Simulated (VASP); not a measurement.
# SrTe (Pm-3m) in VASP: notebook

Runs on SrTe. Level: r2SCAN. Tasks: electric field gradients.

Program: VASP 6.6.1. These are calculated values, not measurements. Logs are shortened: lines on timing, memory, paths and dates and some standing lists are left out, and cuts for length are marked.

**1. The undisturbed crystal**

The structure is cubic, space group Pm-3m (No. 221). The conventional cell has a = 4.088 Å, b = 4.088 Å, c = 4.088 Å, α = 90.00°, β = 90.00°, γ = 90.00°. Around Sr (site symmetry m-3m) lie 8 Te at 3.54 Å. Around Te (site symmetry m-3m) lie 8 Sr at 3.54 Å.

The cell comes from a database or a generator and needn't be the stable form of this composition.

**2. Electric field gradients, r2SCAN (volume scaled by 0.97, PAW files)**

POSCAR reads:

```
SrTe
1.0
    4.0466210959      0.0000000000      0.0000000000
    0.0000000000      4.0466210959      0.0000000000
    0.0000000000      0.0000000000      4.0466210959
Sr Te
1 1
Direct
    0.0000000000      0.0000000000      0.0000000000
    0.5000000000      0.5000000000      0.5000000000
```

INCAR.step1 reads:

```
  ALGO = Normal
  EDIFF = 1E-4
  ENCUT = 520
  GGA = PE
  ISMEAR = -1
  LASPH = True
  LCHARG = False
  LREAL = False
  LWAVE = True
  NBANDS = 15
  NELM = 80
  PREC = Accurate
  SIGMA = 0.01
```

INCAR.step2 reads:

```
  ALGO = Normal
  EDIFF = 1E-8
  ENCUT = 520
  ISIF = 2
  ISMEAR = -1
  ISTART = 1
  LASPH = True
  LCHARG = False
  LEFG = True
  LMIXTAU = True
  LREAL = False
  LWAVE = False
  METAGGA = R2SCAN
  NBANDS = 15
  NELM = 80
  PREC = Accurate
  SIGMA = 0.01
```

KPOINTS reads:

```
k-points
0
Gamma
  6 6 6
```

Potentials or basis: VASP PAW PBE potentials, release 64 (Sr_sv, Te).

Started as:

```bash
> cat potpaw_PBE.64/Sr_sv/POTCAR potpaw_PBE.64/Te/POTCAR > POTCAR
> cp INCAR.step1 INCAR
> mpirun -np 1 vasp_std > vasp.out
> cp INCAR.step2 INCAR
> mpirun -np 1 vasp_std > vasp.out
```

OUTCAR:

```text
EDIFF = 1E-8
   ENCUT = 520
   ISIF = 2
   ISMEAR = -1
   ISTART = 1
   LASPH = True
   LREAL = False
   METAGGA = R2SCAN
   NELM = 80
   PREC = Accurate

 ion  position               nearest neighbor table
   1  0.000  0.000  0.000-   2 3.50   2 3.50   2 3.50   2 3.50   2 3.50   2 3.50   2 3.50   2 3.50

   2  0.500  0.500  0.500-   1 3.50   1 3.50   1 3.50   1 3.50   1 3.50   1 3.50   1 3.50   1 3.50

  LATTYP: Found a simple cubic cell.
 ALAT       =     4.0466210959

  Lattice vectors:

 A1 = (   4.0466210959,   0.0000000000,   0.0000000000)
 A2 = (   0.0000000000,   4.0466210959,   0.0000000000)
 A3 = (   0.0000000000,   0.0000000000,   4.0466210959)

Analysis of symmetry for initial positions (statically):
=====================================================================
 Subroutine PRICEL returns:
 Original cell was already a primitive cell.

 Routine SETGRP: Setting up the symmetry group for a
 simple cubic supercell.

 Subroutine GETGRP returns: Found 48 space group operations
 (whereof 48 operations were pure point group operations)
 out of a pool of 48 trial point group operations.

The static configuration has the point symmetry O_h .

Analysis of symmetry for dynamics (positions and initial velocities):
=====================================================================
 Subroutine PRICEL returns:
 Original cell was already a primitive cell.

 Routine SETGRP: Setting up the symmetry group for a
 simple cubic supercell.

 Subroutine GETGRP returns: Found 48 space group operations
 (whereof 48 operations were pure point group operations)
 out of a pool of 48 trial point group operations.

The dynamic configuration has the point symmetry O_h .

 Subroutine INISYM returns: Found 48 space group operations
 (whereof 48 operations are pure point group operations),
 and found     1 'primitive' translations

----------------------------------------------------------------------------------------

                                     Primitive cell

  volume of cell :      66.2640

  direct lattice vectors                    reciprocal lattice vectors
     4.046621096  0.000000000  0.000000000     0.247119752  0.000000000  0.000000000
     0.000000000  4.046621096  0.000000000     0.000000000  0.247119752  0.000000000
     0.000000000  0.000000000  4.046621096     0.000000000  0.000000000  0.247119752

  length of vectors
[... 129 lines left out ...]
 fundamental gap:      0.8508410634
 Fermi energy:         4.9747673996

 k-point     1 :       0.0000    0.0000    0.0000
  band No.  band energies     occupation
      1     -32.6803      2.00000
      2     -13.9907      2.00000
      3     -13.9907      2.00000
      4     -13.9907      2.00000
      5      -6.8927      2.00000
      6       3.8775      2.00000
      7       3.8775      2.00000
      8       3.8775      2.00000
      9       5.8475      0.00000
     10       5.8475      0.00000
     11       7.2880      0.00000
     12       9.7690      0.00000
     13       9.7690      0.00000
     14       9.7690      0.00000
[... 329 lines left out ...]
      2     -14.1170      2.00000
      3     -14.1170      2.00000
      4     -14.1170      2.00000
      5      -5.3452      2.00000
      6       1.1636      2.00000
      7       1.1636      2.00000
      8       1.1636      2.00000
      9       8.4670      0.00000
     10       8.4670      0.00000
     11       8.4670      0.00000
     12      11.4055      0.00000
     13      11.4055      0.00000
     14      11.7479      0.00000
     15      11.7479      0.00000

------------------------ aborting loop because EDIFF is reached ----------------------------------------

  FORCE on cell =-STRESS in cart. coord.  units (eV):
  Direction    XX          YY          ZZ          XY          YZ          ZX
  --------------------------------------------------------------------------------------
  -------------------------------------------------------------------------------------
  Total        0.4471387      0.4471387      0.4471387     -0.0000000      0.0000000      0.0000000
  in kB       10.8112331     10.8112331     10.8112331     -0.0000000      0.0000000      0.0000000
  external PRESSURE =      10.8112331 kB  Pullay stress =       0.0000000 kB

 VOLUME and BASIS-vectors are now :
 -----------------------------------------------------------------------------
  energy-cutoff  :      520.00
  volume of cell :       66.26
      direct lattice vectors                 reciprocal lattice vectors
     4.046621096  0.000000000  0.000000000     0.247119752  0.000000000  0.000000000
     0.000000000  4.046621096  0.000000000     0.000000000  0.247119752  0.000000000
     0.000000000  0.000000000  4.046621096     0.000000000  0.000000000  0.247119752

 POSITION                                       TOTAL-FORCE (eV/Angst)
 -----------------------------------------------------------------------------------
      0.00000      0.00000      0.00000         0.000000      0.000000      0.000000
      2.02331      2.02331      2.02331         0.000000      0.000000      0.000000
 -----------------------------------------------------------------------------------
    total drift:                               -0.000000     -0.000000     -0.000000

  FREE ENERGIE OF THE ION-ELECTRON SYSTEM (eV)
  ---------------------------------------------------
  free  energy   TOTEN  =       -44.0461077303 eV

  energy  without entropy=      -44.0461077303  energy(sigma->0) =      -44.04610773

 Electric field gradients (V/A^2)
---------------------------------------------------------------------
 ion       V_xx      V_yy      V_zz      V_xy      V_xz      V_yz
---------------------------------------------------------------------
   1       0.000     0.000    -0.000    -0.000     0.000     0.000
   2      -0.000    -0.000     0.000     0.000     0.000    -0.000
---------------------------------------------------------------------

 Electric field gradients after diagonalization (V/A^2)
 (convention: |V_zz| > |V_xx| > |V_yy|)
----------------------------------------------------------------------
 ion       V_xx      V_yy      V_zz     asymmetry (V_yy - V_xx)/ V_zz
----------------------------------------------------------------------
   1       0.000    -0.000     0.000      -0.815
   2       0.000    -0.000    -0.000       1.545
----------------------------------------------------------------------

           NMR quadrupolar parameters

 Cq : quadrupolar parameter    Cq=e*Q*V_zz/h
 eta: asymmetry parameters     (V_yy - V_xx)/ V_zz
 Q  : nuclear electric quadrupole moment in mb (millibarn)
----------------------------------------------------------------------
 ion       Cq(MHz)       eta       Q (mb)
----------------------------------------------------------------------
   1       0.000      -0.815       1.000
   2      -0.000       1.545       1.000
----------------------------------------------------------------------
```

OUTCAR.step1:

```text
EDIFF = 1E-4
   ENCUT = 520
   GGA = PE
   ISMEAR = -1
   LASPH = True
[... 575 lines left out ...]
      0.00000      0.00000      0.00000         0.000000      0.000000      0.000000
      2.02331      2.02331      2.02331         0.000000      0.000000      0.000000
 -----------------------------------------------------------------------------------
    total drift:                               -0.000000     -0.000000     -0.000000

  FREE ENERGIE OF THE ION-ELECTRON SYSTEM (eV)
  ---------------------------------------------------
  free  energy   TOTEN  =        -7.7718483243 eV

  energy  without entropy=       -7.7718483242  energy(sigma->0) =       -7.77184832
```

Wall time 1.7 min (1 thread of AMD EPYC 7R43 (Zen 3), shared host); peak memory 0.14 GiB.

Results:

| Item | Value |
| --- | --- |
| Free energy | -44.0461 eV |
| Pressure | 1.1 GPa |
| Band gap on the k mesh | 0.85 eV, direct |

Electric field gradients, principal values (V/Å²):
```tsv
atom	Vxx	Vyy	Vzz
1 Sr	0.000	0.000	0.000
2 Te	0.000	0.000	0.000
```

Caveat: the PAW data sets were made with another functional, which shifts forces and pressure a little; spin-orbit coupling is left out, which moves the levels of the heavy elements.

**3. Electric field gradients, r2SCAN (volume scaled by 1.06, PAW files)**

POSCAR reads:

```
SrTe
1.0
    4.1680915706      0.0000000000      0.0000000000
    0.0000000000      4.1680915706      0.0000000000
    0.0000000000      0.0000000000      4.1680915706
Sr Te
1 1
Direct
    0.0000000000      0.0000000000      0.0000000000
    0.5000000000      0.5000000000      0.5000000000
```

INCAR.step1 reads:

```
ALGO     = Normal         # electronic algorithm
EDIFF    = 1E-4           # SCF threshold, eV
ENCUT    = 520            # plane-wave cutoff, eV
GGA      = PE             # functional
ISMEAR   = -1             # smearing method
LASPH    = True           # aspherical terms in the spheres
LCHARG   = False          # write CHGCAR
LREAL    = False          # projectors in reciprocal space
LWAVE    = True           # write WAVECAR
NBANDS   = 15             # bands
NELM     = 60             # most SCF steps
PREC     = Accurate       # precision mode
SIGMA    = 0.01           # smearing width, eV
```

INCAR.step2 reads:

```
ALGO     = Normal         # electronic algorithm
EDIFF    = 1E-8           # SCF threshold, eV
ENCUT    = 520            # plane-wave cutoff, eV
ISIF     = 2              # what is computed and relaxed
ISMEAR   = -1             # smearing method
ISTART   = 1            
LASPH    = True           # aspherical terms in the spheres
LCHARG   = False          # write CHGCAR
LEFG     = True         
LMIXTAU  = True         
LREAL    = False          # projectors in reciprocal space
LWAVE    = False          # write WAVECAR
METAGGA  = R2SCAN         # meta-GGA
NBANDS   = 15             # bands
NELM     = 60             # most SCF steps
PREC     = Accurate       # precision mode
SIGMA    = 0.01           # smearing width, eV
```

KPOINTS is that of step 2.

Potentials or basis: VASP PAW PBE potentials, release 64 (Sr_sv, Te).

Started as:

```bash
> cat potpaw_PBE.64/Sr_sv/POTCAR potpaw_PBE.64/Te/POTCAR > POTCAR
> cp INCAR.step1 INCAR
> mpirun -np 1 vasp_std > vasp.out
> cp INCAR.step2 INCAR
> mpirun -np 1 vasp_std > vasp.out
```

OUTCAR:

```text
EDIFF = 1E-8
   ENCUT = 520
   ISIF = 2
   ISMEAR = -1
   ISTART = 1
   LASPH = True
   LREAL = False
   METAGGA = R2SCAN
   NELM = 60
   PREC = Accurate

 ion  position               nearest neighbor table
   1  0.000  0.000  0.000-   2 3.61   2 3.61   2 3.61   2 3.61   2 3.61   2 3.61   2 3.61   2 3.61

   2  0.500  0.500  0.500-   1 3.61   1 3.61   1 3.61   1 3.61   1 3.61   1 3.61   1 3.61   1 3.61

  LATTYP: Found a simple cubic cell.
 ALAT       =     4.1680915706

  Lattice vectors:

 A1 = (   4.1680915706,   0.0000000000,   0.0000000000)
 A2 = (   0.0000000000,   4.1680915706,   0.0000000000)
 A3 = (   0.0000000000,   0.0000000000,   4.1680915706)

Analysis of symmetry for initial positions (statically):
=====================================================================
 Subroutine PRICEL returns:
 Original cell was already a primitive cell.

 Routine SETGRP: Setting up the symmetry group for a
 simple cubic supercell.

[... 542 lines left out ...]
  volume of cell :       72.41
      direct lattice vectors                 reciprocal lattice vectors
     4.168091571  0.000000000  0.000000000     0.239917954  0.000000000  0.000000000
     0.000000000  4.168091571  0.000000000     0.000000000  0.239917954  0.000000000
     0.000000000  0.000000000  4.168091571     0.000000000  0.000000000  0.239917954

 POSITION                                       TOTAL-FORCE (eV/Angst)
 -----------------------------------------------------------------------------------
      0.00000      0.00000      0.00000         0.000000      0.000000      0.000000
      2.08405      2.08405      2.08405         0.000000      0.000000      0.000000
 -----------------------------------------------------------------------------------
    total drift:                                0.000000      0.000000     -0.000000

  FREE ENERGIE OF THE ION-ELECTRON SYSTEM (eV)
  ---------------------------------------------------
  free  energy   TOTEN  =       -44.0227402602 eV

  energy  without entropy=      -44.0227402602  energy(sigma->0) =      -44.02274026

 Electric field gradients (V/A^2)
---------------------------------------------------------------------
 ion       V_xx      V_yy      V_zz      V_xy      V_xz      V_yz
---------------------------------------------------------------------
   1      -0.000    -0.000    -0.000     0.000    -0.000     0.000
   2       0.000     0.000    -0.000    -0.000     0.000    -0.000
---------------------------------------------------------------------

 Electric field gradients after diagonalization (V/A^2)
 (convention: |V_zz| > |V_xx| > |V_yy|)
----------------------------------------------------------------------
 ion       V_xx      V_yy      V_zz     asymmetry (V_yy - V_xx)/ V_zz
----------------------------------------------------------------------
   1      -0.000    -0.000    -0.000      -0.045
   2      -0.000     0.000     0.000       1.094
----------------------------------------------------------------------

           NMR quadrupolar parameters

 Cq : quadrupolar parameter    Cq=e*Q*V_zz/h
 eta: asymmetry parameters     (V_yy - V_xx)/ V_zz
 Q  : nuclear electric quadrupole moment in mb (millibarn)
----------------------------------------------------------------------
 ion       Cq(MHz)       eta       Q (mb)
----------------------------------------------------------------------
   1      -0.000      -0.045       1.000
   2       0.000       1.094       1.000
----------------------------------------------------------------------
```

OUTCAR.step1:

```text
EDIFF = 1E-4
   ENCUT = 520
   GGA = PE
   ISMEAR = -1
   LASPH = True
[... 576 lines left out ...]
      0.00000      0.00000      0.00000         0.000000      0.000000      0.000000
      2.08405      2.08405      2.08405         0.000000      0.000000      0.000000
 -----------------------------------------------------------------------------------
    total drift:                                0.000000      0.000000     -0.000000

  FREE ENERGIE OF THE ION-ELECTRON SYSTEM (eV)
  ---------------------------------------------------
  free  energy   TOTEN  =        -7.7576419895 eV

  energy  without entropy=       -7.7576419895  energy(sigma->0) =       -7.75764199
```

Wall time 80 s (1 thread of AMD EPYC 7R43 (Zen 3), shared host); peak memory 0.15 GiB.

What came out:

```
Free energy            : -44.0227 eV
Pressure               : -2.1 GPa
Band gap on the k mesh : 0.99 eV, direct
```

Electric field gradients, principal values (V/Å²):
```csv
atom,Vxx,Vyy,Vzz
1 Sr,0.000,0.000,0.000
2 Te,0.000,0.000,0.000
```

Caveat: the PAW data sets were made with another functional, which shifts forces and pressure a little; spin-orbit coupling is left out, which moves the levels of the heavy elements. A k mesh can miss the band edges.
